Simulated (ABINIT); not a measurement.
The system is ZrTiN2.

```
Zr Ti N
1.0
     3.15874    0.00000    0.00000
     0.00000    3.15874    0.00000
     0.00000    0.00000    4.45966
Zr Ti N
1 1 2
Direct
  0.00000 0.00000 0.00000
  0.50000 0.50000 0.50000
  0.50000 0.50000 0.00000
  0.00000 0.00000 0.50000
```

The cell comes from a database or a generator and needn't be the stable form of this composition.

```yaml
Program: ABINIT 10.8.3 (patched build)
Task: single point
Functional: PBEsol
Potentials_or_basis: PseudoDojo NC SR PBEsol v0.4.1 standard
Cutoff: 1143 eV
k_mesh: 8 × 8 × 6
Occupations: fermi-dirac, width 0.05 eV
Spin: no spin polarisation
```

On this cell: pressure -9.8 GPa; largest force under 0.003 eV/Å; band gap on the k mesh none (metal or under the smearing width).

The same run follows on a disturbed copy (atoms moved at random, drawn with an rms of 0.05 Å):

```xyz
4
Lattice="3.1587 0.0000 0.0000 0.0000 3.1587 0.0000 0.0000 0.0000 4.4597" Properties=species:S:1:pos:R:3 pbc="T T T"
Zr   -0.0185    0.0119    0.0411
Ti    1.5841    1.5701    2.2257
N     1.6010    1.5867   -0.0233
N     0.0476   -0.0193    2.2920
```

Q: What does the disturbed cell give?

A: The energy (extrapolated to zero smearing) moves by +11.7 meV/atom; pressure -9.6 GPa; largest force 0.699 eV/Å; band gap on the k mesh none (metal or under the smearing width).

Forces on the atoms (eV/Å):
```
Zr   0.646 -0.180 -0.197
Ti   0.085  0.057  0.332
N   -0.425 -0.013  0.393
N   -0.306  0.135 -0.528
```

Stress tensor (GPa, compression positive):
```
-9.89 -0.08  0.08
-0.08 -9.84 -0.02
 0.08 -0.02 -8.96
```

Time and hardware: of two timed runs behind this (PBEsol single point; inputs of 4 atoms), the shorter took 2 min of wall time and the longer 6.8 min, on 4 MPI ranks of Arm Neoverse V1. Launch command: `mpirun --bind-to none -np 4 abinit run.abi > log 2>&1`. The hosts were shared with other jobs, which can slow a run.
